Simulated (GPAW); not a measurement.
**CuS in GPAW: convergence with plane-wave cutoff (eV)**

CuS:

```
Cu S
1.0
     0.00000    2.58003    2.58003
     2.58003    0.00000    2.58003
     2.58003    2.58003    0.00000
Cu S
1 1
Cartesian
  3.8700 3.8700 3.8700
  0.0000 0.0000 0.0000
```

Measurements of this composition are mostly on another form, of space group No. 194.

* Program: GPAW 26.7.0
* Task: convergence study
* Functional: PBEsol
* Potentials or basis: PAW data sets generated in the run's folder for this functional
* Cutoff: 200 eV
* Basis: pw
* k mesh: 9 × 9 × 9
* Occupations: fermi-dirac, width 0.05 eV
* Spin: no spin polarisation

These are the settings of the first run; the series varies plane-wave cutoff (eV), with any setting tied to it.

Hardware: 1 thread of Arm Neoverse V1, on a shared host.

| plane-wave cutoff (eV) | energy less the tightest run, at zero smearing (meV/atom) | pressure (GPa) | SCF cycles | CPU time (s) | peak memory (GiB) |
| --- | --- | --- | --- | --- | --- |
| 200 | 1221.16 | -64.80 | 10 | 9.8 | 0.12 |
| 250 | 238.88 | -7.31 | 10 | 11 | 0.12 |
| 300 | 179.54 | -1.24 | 10 | 11 | 0.13 |
| 350 | 152.80 | -2.95 | 10 | 12 | 0.13 |
| 400 | 96.09 | -3.52 | 10 | 17 | 0.13 |
| 500 | 31.12 | -1.31 | 10 | 16 | 0.14 |
| 600 | 24.41 | -0.82 | 10 | 23 | 0.15 |
| 800 | 6.60 | -1.04 | 10 | 28 | 0.17 |
| 1000 | 0.00 | -0.71 | 10 | 38 | 0.19 |

Not settled before the last step: the energy (to 1 meV/atom), the pressure (to 0.1 GPa). The tightest run that finished is the yardstick and may itself not be fully converged.

Caveat, for the tightest run too: with these Cu and Au data sets, volumes or pressures lay over 1.5 % or 2 GPa off other programs in two to four cells of ten; the run has no spin polarisation.
